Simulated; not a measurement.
Ti2C:

```
Ti C
1.0
     1.54070    0.88952    4.81377
    -1.54070    0.88952    4.81377
     0.00000   -1.77905    4.81377
Ti C
2 1
Direct
  0.75450 0.75450 0.75450
  0.24550 0.24550 0.24550
  0.50000 0.50000 0.50000
```

The cell comes from a database or a generator and needn't be the stable form of this composition.

Base run:

- Program: an electronic-structure code
- Functional: PBEsol
- Potentials or basis: all-electron LAPW, scalar-relativistic
- Cutoff: 297 eV
- Density cutoff: 1189 eV
- Basis error allowed: 0.002 eV/atom
- k mesh: 10 × 10 × 10
- Occupations: fermi-dirac, width 0.05 eV
- Spin: no spin polarisation

Its results: pressure -4.7 GPa; largest force 0.188 eV/Å.

Problem. After a change of settings the same cell gave: pressure -0.5 GPa; largest force 0.077 eV/Å. Which change was it?
A. functional from PBEsol to r2SCAN
B. functional from PBEsol to LDA
C. basis error allowed from 0.002 eV/atom to 0.001 eV/atom

Solution. A.

Not every run made on this cell is shown here.

Run times: 4 timed runs behind this (inputs of 3 atoms) took 20 to 26 s of wall time each, on 2 threads of Arm Neoverse V1 or Intel Xeon Platinum 8259CL (Skylake/Cascade Lake). The hosts were shared, so the times are rough. The program was a development build.
